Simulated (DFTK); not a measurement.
SiC (Moissanite 3C):

```
CELL_PARAMETERS angstrom
0.00000 2.17900 2.17900
2.17900 0.00000 2.17900
2.17900 2.17900 0.00000
ATOMIC_POSITIONS crystal
Si 0.00000 0.00000 0.00000
C 0.75000 0.75000 0.75000
```

Base run:

```yaml
Program: DFTK 0.8.2
Functional: LDA
Potentials_or_basis: SG15 1.2 (PBE)
Cutoff: 1225 eV
k_mesh: 10 × 10 × 10
Occupations: fermi-dirac, width 0.05 eV
Spin: no spin polarisation
```

Its results: band gap on the k mesh 1.22 eV, indirect (least direct gap 4.40 eV); pressure 2.7 GPa.

After a change of settings the same cell gave: band gap on the k mesh 1.45 eV, indirect (least direct gap 4.59 eV); pressure 4.0 GPa. Which change was it?
A. functional from LDA to BLYP
B. functional from LDA to PBEsol
C. functional from LDA to AM05
D. functional from LDA to RPBE

D.

RPBE binds less tightly than LDA, so the same cell stands under more pressure.

Caveats: the potentials were made for another functional, which shifts forces and pressure.

Time and hardware: 11 timed runs behind this (inputs of 2 atoms) took 69 s to 3.2 min of wall time each (median 81 s), on one thread of AMD EPYC 9R45 (Zen 5) or Intel Xeon 6975P-C (Granite Rapids). The hosts were shared with other jobs, which can slow a run.
